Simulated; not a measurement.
The system is ZrO2.

```
Zr O
1.0
     5.26000    0.00000    0.00000
     0.00000    5.06800    0.00000
     0.00000    0.00000    5.07700
Zr O
4 8
Direct
  0.53000 0.73300 0.25000
  0.47000 0.26700 0.75000
  0.03000 0.26700 0.25000
  0.97000 0.73300 0.75000
  0.72900 0.46300 0.50000
  0.27100 0.53700 0.00000
  0.22900 0.53700 0.50000
  0.77100 0.46300 0.00000
  0.86100 0.93200 0.39400
  0.13900 0.06800 0.89400
  0.36100 0.06800 0.39400
  0.63900 0.93200 0.89400
```

Measurements of this composition are mostly on another form, of space group No. 14.

Program: an electronic-structure code. Alike in all runs: potentials or basis built-in PAW; cell as given; cutoff (eV) 420; smearing fermi-dirac 0.05 eV.

Problem. Order these runs on this cell by their pressure, lowest first.
A. level PBE+U; spin off; U Zr d U = 4 eV; k mesh 4 × 4 × 4; hubbard projectors ortho-atomic (the default); double counting fll (the default); mesh quality not flagged
B. level PBEsol; spin SOC, no magnetisation; k mesh 5 × 5 × 5; points for each segment of the path 10; mesh quality not flagged
C. level PBE+U; spin off; U Zr d U = 8 eV; k mesh 4 × 4 × 4; hubbard projectors ortho-atomic (the default); double counting fll (the default); mesh quality not flagged
D. level PBE+U; spin off; U Zr d U = 2 eV; k mesh 4 × 4 × 4; hubbard projectors ortho-atomic (the default); double counting fll (the default); mesh quality not flagged
E. level PBE; spin off; k mesh 2 × 2 × 2; mesh quality coarse

Solution. B (-0.9 GPa), E (6.3 GPa), D (8.6 GPa), A (11.2 GPa), C (17.4 GPa).

Caveats: some runs use coarse meshes; the PAW data sets come from PBE, with cores solved anew for the run's functional, which leaves a small shift of forces and pressure (some runs).

Not every run made on this cell is shown here.

Wall-clock times with 12 atoms in the input: PBE single point, 1.1 s on 4 threads of Arm Neoverse V1; PBE+U single point (3 runs), 7.4 to 11 s each on 4 threads of Arm Neoverse V1; PBEsol band structure with spin-orbit coupling, 5.7 min on 4 threads of Arm Neoverse N1. Launch command: `dft run input.yaml --threads 4 --pin off --max-ram 11264MiB --backend cpu --events-out ev --progress --plain --runs-dir out`. Each time covers all that its run computed. The hosts were shared with other jobs. The program was a development build.
